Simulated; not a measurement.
## CuO: band structure with PBE

Crystal: CuO.

```xyz
4
Lattice="2.3056 -1.7296 0.0728 2.3158 1.7435 0.0481 -0.7081 -0.0390 5.1291" Properties=species:S:1:pos:R:3 pbc="T T T"
Cu    1.1008    0.8093    0.3341
Cu    1.1067   -0.5643    2.4735
O     1.8111   -0.4788    1.4095
O     1.8512    0.1962    3.6580
```

The cell isn't the ideal one: all atoms moved at random, sigma 0.25 Å a component, cell strained at random, sigma 0.03.

```
Program                             : unnamed code
Task                                : band structure
Functional                          : PBE
Potentials or basis                 : SSSP efficiency PAW
Cutoff                              : 1225 eV
Density cutoff                      : 12245 eV
k mesh                              : 10 × 10 × 5
Occupations                         : fermi-dirac, width 0.05 eV
Spin                                : no spin polarisation
Path                                : [["X", "G", "Y"], ["L", "G", "Z"], ["N", "G", "M"], ["R", "G"]]
Points for each segment of the path : 14
```

```
Pressure               : 100.8 GPa
Largest force          : 43.681 eV/Å
Band gap on the k mesh : none (metal or under the smearing width)
```

Forces in eV/Å, atoms in the order of the input:
```
Cu    0.095   1.197  -3.474
Cu  -27.534  -7.246  33.128
O    23.893   2.421 -36.011
O     3.546   3.628   6.357
```

Stress tensor (GPa, compression positive):
```
 90.79  10.72 -81.33
 10.72  28.70   1.61
-81.33   1.61 182.81
```

Levels at the corners of the path, in eV from the Fermi level:
```tsv
point	band 12	band 13	band 14	band 15	band 16	band 17	band 18	band 19	band 20	band 21
X	-2.57	-2.31	-2.20	-1.33	-0.77	-0.16	0.23	2.50	3.71	10.17
Γ	-2.45	-2.30	-2.04	-1.75	-0.33	0.13	0.26	1.41	6.32	6.50
Y	-2.56	-2.31	-2.22	-1.94	-1.59	0.07	0.61	3.92	5.52	6.12
L	-2.79	-2.25	-2.09	-1.81	-0.88	-0.65	0.03	4.69	5.50	6.67
Γ	-2.45	-2.30	-2.04	-1.75	-0.33	0.13	0.26	1.41	6.32	6.50
Z	-2.43	-2.32	-2.06	-1.52	-1.30	-0.05	0.34	4.61	5.39	6.84
N	-2.43	-2.28	-2.02	-1.71	-1.22	-0.14	0.55	4.21	5.35	6.94
Γ	-2.45	-2.30	-2.04	-1.75	-0.33	0.13	0.26	1.41	6.32	6.50
M	-2.43	-2.30	-2.21	-1.81	-1.51	-1.14	0.97	3.63	6.40	7.72
R	-2.83	-2.25	-1.94	-1.77	-1.36	-0.93	0.31	4.43	5.66	7.62
Γ	-2.45	-2.30	-2.04	-1.75	-0.33	0.13	0.26	1.41	6.32	6.50
```

It took 90 s on 2 threads of Arm Neoverse V1, on a shared host, peak memory 1.4 GiB.

Caveat: the cell as given lies far from equilibrium; the run has no spin polarisation; semilocal functionals often make such compounds metallic where correlation or magnetic order opens a gap, which also shifts bond lengths; forces of over 1 eV/Å show positions far from the minimum, so gaps and moduli don't describe the material at rest.
